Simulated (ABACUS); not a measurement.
**TlF under changes of volume**

One of the cells (22.140 Å³/atom); the others are scaled copies at fixed shape and fractional positions:

```
Tl F
1.0
    -1.90200    1.90200    3.06000
     1.90200   -1.90200    3.06000
     1.90200    1.90200   -3.06000
Tl F
1 1
Direct
  0.00000 0.00000 0.00000
  0.50000 0.50000 0.00000
```

```yaml
Program: ABACUS 3.10.1
Functional: PBE
Potentials_or_basis: PseudoDojo NC SR 0.4.1 PBE standard
Cutoff: 1143 eV
Density_cutoff: 4572 eV
Basis: plane waves
k_mesh: 10 × 10 × 10
Occupations: fermi-dirac, width 0.05 eV
Spin: no spin polarisation
```

```tsv
volume (Å³/atom)	energy over the lowest point (meV/atom)	pressure (GPa)	gap on the mesh (eV)
20.811	42.08	5.3	1.84
21.254	?	?	?
21.697	18.68	3.2	1.99
22.140	10.89	2.4	2.07
22.583	5.33	1.6	2.13
23.025	1.77	0.9	2.20
23.468	0.00	0.3	2.26
```

**Question.** What does the run at 21.254 Å³/atom give?

**Answer.** Energy over the lowest point 28.97 meV/atom; pressure 4.2 GPa; gap on the mesh 1.92 eV.

Worked out: A Birch-Murnaghan fit of order 3 (a polynomial in V^(-2/3)) to the other rows has its minimum at 23.74 Å³/atom, just outside them, with B0 = V·E''(V) = 29 GPa and B' = 4.9 at fixed shape and positions, which overstates the stiffness. It gives 28.98 meV/atom at 21.254 Å³/atom, against the run's 28.97, and -dE/dV = 4.2 GPa, against 4.2. A straight line through the other rows of the gap, of slope 3.51 eV per unit of ln V (its deformation potential), gives 1.92 eV, against the run's 1.92.

Energies are extrapolated to zero smearing.

Caveats: spin-orbit coupling is left out, which as a rule narrows the gap of such compounds by several tenths of an eV.

A mesh can miss the band edges.

Time and hardware: 7 timed runs behind this (PBE equation of state; inputs of 2 atoms) needed 21 to 24 s of wall time each (median 21 s), on 4 MPI ranks of Intel Xeon Platinum 8488C (Sapphire Rapids). Launch command: `OMP_NUM_THREADS=1 mpirun -np 4 abacus > log`. The hosts were shared, so the times are rough.
